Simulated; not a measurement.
Gradients around a point defect in KCl with a K vacancy

Defect: a K vacancy, cell charge -1, 31 atoms; a supercell of KCl (CsCl type, Pm-3m) built from a computed structure from the Materials Project (it need not be an observed phase), with the ions relaxed around the defect (PBE).

```cif
data_K15Cl16
_symmetry_space_group_name_H-M 'Fm-3m'
_symmetry_Int_Tables_number 225
_cell_length_a 15.3568
_cell_length_b 15.3568
_cell_length_c 15.3568
_cell_angle_alpha 90.000
_cell_angle_beta 90.000
_cell_angle_gamma 90.000
loop_
_atom_site_label
_atom_site_type_symbol
_atom_site_symmetry_multiplicity
_atom_site_Wyckoff_symbol
_atom_site_fract_x
_atom_site_fract_y
_atom_site_fract_z
K1 K 24 d 0.0000 0.2500 0.2500
K4 K 8 c 0.2500 0.2500 0.2500
K7 K 24 e 0.2339 0.5000 0.5000
K11 K 4 b 0.5000 0.5000 0.5000
Cl16 Cl 32 f 0.1292 0.1292 0.1292
Cl20 Cl 32 f 0.3753 0.3753 0.3753
```

One atom of each set is listed; the run and its k-mesh use a cell of 31 atoms with edges of 10.86, 10.86, 10.86 Å.

The vacancy sits at fractional position (0.0000, 0.0000, 0.0000).

All values are calculated (DFT, PBE, plane waves and PAW, scalar-relativistic, 420 eV cutoff, Γ-centred 2×2×2 k-points, Fermi–Dirac smearing 0.01 eV, cell charge -1), not measured.

V_zz is the principal component of the electric field gradient with the largest magnitude, η = (V_xx − V_yy)/V_zz and C_Q = eQV_zz/h.

Moments used: Q(35Cl) = -81.12 mb; Q(39K) = 60.30 mb.

Task: List the sites by distance from the defect with their parameters.

Result: The run is not spin-polarised.

```
site  atoms alike  distance (Å)  to the next image (Å)  V_zz (10²¹ V/m²)     η  C_Q (MHz)
Cl16            8          3.44                   8.29             -1.26  0.00       2.47
  K7            6          3.59                   8.70             -0.19  0.00     -0.276
  K1            6          5.43                   5.43             -0.20  0.84     -0.295
Cl20            8          6.37                   6.37             -0.49  0.00      0.961
  K4            2          6.65                   6.65              0.00     –          0
 K11            1          7.68                   7.68              0.00     –          0
```

In the pure host every site is cubic and has no gradient, so all of these come from the defect and its images.

The defect repeats with the cell of 31 atoms, so it feels its images. K1, Cl20, K4 and K11 lie about as near to a second image as to the first, so V_zz and η there (zeros too) aren't those beside a lone defect. A uniform background compensates the cell's charge.

The relaxation (4 steps) took 1.9 min of wall time (1.9 min of CPU time) and 1.3 GiB at its peak, on 1 thread of Arm Neoverse V1 (aarch64; 8 cores open to the job, memory cap 3.0 GiB, no GPU), a shared host with a load of 0.5 a core.
